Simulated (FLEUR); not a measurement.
# ZrB (Fm-3m) in FLEUR: notebook

Runs on ZrB. Level: PBEsol. Tasks: single point.

Everything below comes from runs of FLEUR MaX-R8.1 (later development tree). Logs are shortened: lines on timing, memory, paths and dates and some standing lists are left out, and cuts for length are marked.

## Step 1: The crystal as given

It takes space group Fm-3m (No. 225, cubic). The conventional cell has a = 4.650 Å, b = 4.650 Å, c = 4.650 Å, α = 90.00°, β = 90.00°, γ = 90.00°. Around Zr (site symmetry m-3m) lie 6 B at 2.33 Å. Around B (site symmetry m-3m) lie 6 Zr at 2.33 Å.

## Step 2: Single point, PBEsol

Contents of inp.xml:

```xml
<?xml version="1.0" encoding="UTF-8" standalone="no"?>
<fleurInput fleurInputVersion="0.39">
   <comment>
      ZrB                                                                                                 
   </comment>
   <calculationSetup>
      <cutoffs Kmax="4.65" Gmax="14.4" GmaxXC="14.4" numbands="0"/>
      <scfLoop itmax="60" minDistance="0.00001" maxIterBroyd="15" imix="Anderson" alpha="0.05" precondParam="0.0" spinf="2.0" sdNocoIR="T"/>
      <coreElectrons ctail="T" frcor="F" kcrel="0" coretail_lmax="0"/>
      <xcFunctional name="PBEs" relativisticCorrections="F"/>
      <magnetism jspins="1"/>
      <soc l_soc="F" theta="0.0" phi="0.0" spav="F"/>
      <expertModes spex="0" secvar="F"/>
      <geometryOptimization l_f="T" forcealpha="1.0" forcemix="BFGS" epsdisp="0.0005" epsforce="0.0002"/>
      <ldaU l_linMix="F" mixParam="0.05" spinf="1.0"/>
   </calculationSetup>
   <cell>
      <bzIntegration valenceElectrons="15.0" mode="hist" fermiSmearingEnergy="0.00183747">
         <kPointListSelection listName="default-1"/>
         <!-- k-points included here -->
         <xi:include xmlns:xi="http://www.w3.org/2001/XInclude" href="kpts.xml"> </xi:include>
      </bzIntegration>
      <!-- symmetry operations included here -->
      <xi:include xmlns:xi="http://www.w3.org/2001/XInclude" href="sym.xml"> </xi:include>
      <bulkLattice scale="1.0">
         <bravaisMatrix>
            <row-1>    0.0000000000000000     4.3936132396950001     4.3936132396950001</row-1>
            <row-2>    4.3936132396950001     0.0000000000000000     4.3936132396950001</row-2>
            <row-3>    4.3936132396950001     4.3936132396950001     0.0000000000000000</row-3>
         </bravaisMatrix>
      </bulkLattice>
   </cell>
   <atomSpecies>
      <species name="Zirconium (Zr)" element="Zr" atomicNumber="40">
         <mtSphere radius="2.39" gridPoints="817" logIncrement="0.016"/>
         <atomicCutoffs lmax="10" lnonsphr="10"/>
         <electronConfig flipSpins="F">
            <coreConfig>(1s1/2) (2s1/2) (2p1/2) (2p3/2) (3s1/2) (3p1/2) (3p3/2) (3d3/2) (3d5/2)</coreConfig>
            <valenceConfig>(4s1/2) (4p1/2) (4p3/2) (5s1/2) (4d3/2) (4d5/2)</valenceConfig>
            <stateOccupation state="(4d3/2)" spinUp="0.400000" spinDown="0.400000"/>
            <stateOccupation state="(4d5/2)" spinUp="0.600000" spinDown="0.600000"/>
         </electronConfig>
         <energyParameters s="5" p="5" d="4" f="4"/>
         <lo type="SCLO" l="0" n="4" eDeriv="0"/>
         <lo type="SCLO" l="1" n="4" eDeriv="0"/>
         <lo type="SCLO" l="1" n="4" eDeriv="1"/>
         <lo type="SCLO" l="2" n="4" eDeriv="2"/>
         <lo type="SCLO" l="3" n="4" eDeriv="2"/>
      </species>
      <species name="Boron (B)" element="B" atomicNumber="5">
         <mtSphere radius="1.55" gridPoints="529" logIncrement="0.019"/>
         <atomicCutoffs lmax="8" lnonsphr="8"/>
         <electronConfig flipSpins="F">
            <coreConfig>(1s1/2)</coreConfig>
            <valenceConfig>(2s1/2) (2p1/2) (2p3/2)</valenceConfig>
            <stateOccupation state="(2p1/2)" spinUp="0.166667" spinDown="0.166667"/>
            <stateOccupation state="(2p3/2)" spinUp="0.333333" spinDown="0.333333"/>
         </electronConfig>
         <energyParameters s="2" p="2" d="3" f="4"/>
         <lo type="SCLO" l="0" n="2" eDeriv="2"/>
         <lo type="SCLO" l="1" n="2" eDeriv="2"/>
         <lo type="SCLO" l="2" n="3" eDeriv="2"/>
      </species>
   </atomSpecies>
   <atomGroups>
      <atomGroup species="Zirconium (Zr)">
         <relPos label="                   1">.0000000000 .0000000000 .0000000000</relPos>
         <force calculate="T" relaxXYZ="TTT"/>
      </atomGroup>
      <atomGroup species="Boron (B)">
         <relPos label="                   2">1.000/2.000 1.000/2.000 1.000/2.000</relPos>
         <force calculate="T" relaxXYZ="TTT"/>
      </atomGroup>
   </atomGroups>
   <output dos="F" band="F" slice="F">
      <checks vchk="F" cdinf="F"/>
      <bandDOS minEnergy="-.5*Htr" maxEnergy="0.5*Htr" sigma="0.015" storeEVData="T"/>
      <vacuumDOS vacdos="F" integ="F" star="F" nstars="0" locx1="0.0" locy1="0.0" locx2="0.0" locy2="0.0" nstm="0" tworkf="0.0"/>
      <unfoldingBand unfoldBand="F" supercellX="1" supercellY="1" supercellZ="1"/>
      <plotting iplot="0" polar="F">
         <plot TwoD="T" vec1="  1.0  0.0  0.0" vec2="  0.0  1.0  0.0" vec3="  0.0  0.0  1.0" zero="  0.0  0.0  0.0" file="plot"/>
      </plotting>
      <chargeDensitySlicing numkpt="0" minEigenval="0.0" maxEigenval="0.0" nnne="0" pallst="F"/>
      <specialOutput eonly="F"/>
      <moessbauerParams electricFieldGradient="T" isomerShift="T" coreHyperfine="T" valenceHyperfine="T"/>
      <magneticCircularDichroism mcd="F" energyLo="-10.0" energyUp="0.0"/>
   </output>
  <!-- We include the file relax.xml here to enable relaxations (see documentation) -->
  <xi:include xmlns:xi="http://www.w3.org/2001/XInclude" href="relax.xml"> <xi:fallback/> </xi:include>
</fleurInput>
```

Contents of crystal.txt:

```
ZrB
&input cartesian=F /
0.0000000000  2.3250000000  2.3250000000
2.3250000000  0.0000000000  2.3250000000
2.3250000000  2.3250000000  0.0000000000
1.8897261246
1.0 1.0 1.0

2
40 0.0000000000  0.0000000000  0.0000000000
5 0.5000000000  0.5000000000  0.5000000000

&kpt div1=10 div2=10 div3=10 gamma=T /
```

Potentials or basis: all-electron, FLAPW.

The run is started by

```
> inpgen -f crystal.txt -profile fastHighL
> # inp.xml edited to the form shown
> fleur_MPI
```

Output:

```text
Welcome to FLEUR        (www.flapw.de)
      MaX-Release 8.1          (www.max-centre.eu)

 ========== k-point set info ==========
 Selected k-point list: default-1
 k-point list type: mesh
 10 x 10 x 10
 Number of k points: 47

 ------------Calculation Setup---------------------------
 Number of MPI-tasks      :            1
 Number of PE/node        :            1
 Number of OMP-threads    :            1
 Most efficient MPI parallelization for:
           1          47
 Additional eigenvalue parallelization possible
 Number of basis functions:          372
 Approximate size of matrices (H+S) per k-point:         0.002 GB
 --------------------------------------------------------
Nuclear radius smaller than smallest radial mesh point for atom type 2 -- skipping its core isomer shift
Nuclear radius smaller than smallest radial mesh point for atom type 2 -- skipping its isomer shift
 Iteration:     1   Distance:      12.25835095 me/bohr^3
Nuclear radius smaller than smallest radial mesh point for atom type 2 -- skipping its core isomer shift
Nuclear radius smaller than smallest radial mesh point for atom type 2 -- skipping its isomer shift
 Iteration:     2   Distance:      10.84600041 me/bohr^3
Nuclear radius smaller than smallest radial mesh point for atom type 2 -- skipping its core isomer shift
Nuclear radius smaller than smallest radial mesh point for atom type 2 -- skipping its isomer shift
 Iteration:     3   Distance:       3.75275545 me/bohr^3
Nuclear radius smaller than smallest radial mesh point for atom type 2 -- skipping its core isomer shift
Nuclear radius smaller than smallest radial mesh point for atom type 2 -- skipping its isomer shift
 Iteration:     4   Distance:       2.20305717 me/bohr^3
Nuclear radius smaller than smallest radial mesh point for atom type 2 -- skipping its core isomer shift
Nuclear radius smaller than smallest radial mesh point for atom type 2 -- skipping its isomer shift
 Iteration:     5   Distance:       0.81140413 me/bohr^3
Nuclear radius smaller than smallest radial mesh point for atom type 2 -- skipping its core isomer shift
Nuclear radius smaller than smallest radial mesh point for atom type 2 -- skipping its isomer shift
 Iteration:     6   Distance:       0.28812194 me/bohr^3
Nuclear radius smaller than smallest radial mesh point for atom type 2 -- skipping its core isomer shift
Nuclear radius smaller than smallest radial mesh point for atom type 2 -- skipping its isomer shift
 Iteration:     7   Distance:       0.11358837 me/bohr^3
Nuclear radius smaller than smallest radial mesh point for atom type 2 -- skipping its core isomer shift
Nuclear radius smaller than smallest radial mesh point for atom type 2 -- skipping its isomer shift
 Iteration:     8   Distance:       0.01966603 me/bohr^3
Nuclear radius smaller than smallest radial mesh point for atom type 2 -- skipping its core isomer shift
Nuclear radius smaller than smallest radial mesh point for atom type 2 -- skipping its isomer shift
 Iteration:     9   Distance:       0.01081791 me/bohr^3
Nuclear radius smaller than smallest radial mesh point for atom type 2 -- skipping its core isomer shift
Nuclear radius smaller than smallest radial mesh point for atom type 2 -- skipping its isomer shift
 Iteration:    10   Distance:       0.00108381 me/bohr^3
Nuclear radius smaller than smallest radial mesh point for atom type 2 -- skipping its core isomer shift
Nuclear radius smaller than smallest radial mesh point for atom type 2 -- skipping its isomer shift
 Iteration:    11   Distance:       0.00018089 me/bohr^3
Nuclear radius smaller than smallest radial mesh point for atom type 2 -- skipping its core isomer shift
Nuclear radius smaller than smallest radial mesh point for atom type 2 -- skipping its isomer shift
 Iteration:    12   Distance:       0.00003237 me/bohr^3
Nuclear radius smaller than smallest radial mesh point for atom type 2 -- skipping its core isomer shift
Nuclear radius smaller than smallest radial mesh point for atom type 2 -- skipping its isomer shift
 Iteration:    13   Distance:       0.00000199 me/bohr^3
Nuclear radius smaller than smallest radial mesh point for atom type 2 -- skipping its core isomer shift
Nuclear radius smaller than smallest radial mesh point for atom type 2 -- skipping its isomer shift

 ********************************************************************
 Run finished successfully
 Stop message:
   Structural relaxation: Done
 ********************************************************************
```

It took 51 s on 1 thread of Arm Neoverse V1, shared host; peak memory 0.07 GiB.

What came out:

| Property | Result |
| --- | --- |
| Free energy | -98557.9208 eV |
| Band gap on the k mesh | none (metal or under the smearing width) |
| Valence electrons inside the program's atomic spheres | Zr 9.72; B 1.43 (radii Zr 2.39, B 1.55 bohr) |

Core levels (eV from the Fermi level):
```
atom                                                                                                                             levels
1 Zr  1s1/2 -17797.2, 2s1/2 -2458.5, 2p1/2 -2250.3, 2p3/2 -2164.5, 3s1/2 -395.8, 3p1/2 -318.3, 3p3/2 -304.6, 3d3/2 -167.8, 3d5/2 -165.3
 2 B                                                                                                                       1s1/2 -170.4
```

## Step 3: Single point, PBEsol (atoms moved at random, drawn with an rms of 0.05 Å)

inp.xml, as its differences from that of step 2:

```diff
@@ -34,3 +34,3 @@
       <species name="Zirconium (Zr)" element="Zr" atomicNumber="40">
-         <mtSphere radius="2.39" gridPoints="817" logIncrement="0.016"/>
+         <mtSphere radius="2.39" gridPoints="803" logIncrement="0.016"/>
          <atomicCutoffs lmax="10" lnonsphr="10"/>
@@ -50,3 +50,3 @@
       <species name="Boron (B)" element="B" atomicNumber="5">
-         <mtSphere radius="1.55" gridPoints="529" logIncrement="0.019"/>
+         <mtSphere radius="1.55" gridPoints="523" logIncrement="0.019"/>
          <atomicCutoffs lmax="8" lnonsphr="8"/>
@@ -66,3 +66,3 @@
       <atomGroup species="Zirconium (Zr)">
-         <relPos label="                   1">.0000000000 .0000000000 .0000000000</relPos>
+         <relPos label="                   1">-.0015920000 .0098860000 .0041700000</relPos>
          <force calculate="T" relaxXYZ="TTT"/>
@@ -70,3 +70,3 @@
       <atomGroup species="Boron (B)">
-         <relPos label="                   2">1.000/2.000 1.000/2.000 1.000/2.000</relPos>
+         <relPos label="                   2">-.4975710000 .4913190000 -.4847840000</relPos>
          <force calculate="T" relaxXYZ="TTT"/>
```

crystal.txt, as its differences from that of step 2:

```diff
@@ -9,4 +9,4 @@
 2
-40 0.0000000000  0.0000000000  0.0000000000
-5 0.5000000000  0.5000000000  0.5000000000
+40 -0.0015920000  0.0098860000  0.0041700000
+5 0.5024290000  0.4913190000  0.5152160000
```

Potentials or basis: all-electron, FLAPW.

The run is started by

```
> inpgen -f crystal.txt -profile fastHighL
> # inp.xml edited to the form shown
> fleur_MPI
```

Run time: 22 min. Hardware: 1 thread of Arm Neoverse V1, shared host; peak memory 0.19 GiB.

It converged, with:

| Property | Result |
| --- | --- |
| Free energy | -98557.9078 eV |
| Largest force | 0.504 eV/Å |
| Band gap on the k mesh | none (metal or under the smearing width) |
| Valence electrons inside the program's atomic spheres | Zr 9.72; B 1.43 (radii Zr 2.39, B 1.55 bohr) |

Forces on the atoms (eV/Å):
```
Zr  -0.170  0.341 -0.329
B    0.170 -0.341  0.329
```

Levels at points of the mesh, in eV from the Fermi level:
| k point | band 5 | band 6 | band 7 | band 8 | band 9 | band 10 | band 11 | band 12 |
| --- | --- | --- | --- | --- | --- | --- | --- | --- |
| (0.00, 0.00, 0.00) | -8.31 | 1.84 | 1.86 | 1.89 | 3.43 | 3.54 | 3.91 | 4.05 |
| (0.00, 0.00, 0.50) | -4.22 | -3.54 | -1.41 | -1.40 | 5.76 | 5.77 | 7.37 | 8.23 |
| (0.00, 0.50, 0.00) | -4.23 | -3.53 | -1.42 | -1.41 | 5.77 | 5.77 | 7.37 | 8.25 |
| (0.00, 0.50, 0.50) | -6.46 | -1.18 | -0.28 | 2.55 | 2.60 | 5.51 | 6.94 | 6.94 |
| (0.50, 0.00, 0.00) | -4.21 | -3.54 | -1.41 | -1.40 | 5.76 | 5.77 | 7.37 | 8.21 |
| (0.50, 0.00, 0.50) | -6.46 | -1.17 | -0.28 | 2.56 | 2.59 | 5.50 | 6.94 | 6.94 |
| (0.50, 0.50, 0.00) | -6.46 | -1.17 | -0.28 | 2.56 | 2.59 | 5.50 | 6.94 | 6.94 |
| (0.50, 0.50, 0.50) | -4.21 | -3.54 | -1.41 | -1.40 | 5.76 | 5.77 | 7.37 | 8.21 |

Core levels (eV from the Fermi level):
```tsv
atom	levels
1 Zr	1s1/2 -17797.2, 2s1/2 -2458.6, 2p1/2 -2250.3, 2p3/2 -2164.5, 3s1/2 -395.8, 3p1/2 -318.3, 3p3/2 -304.6, 3d3/2 -167.8, 3d5/2 -165.3
2 B	1s1/2 -170.4
```
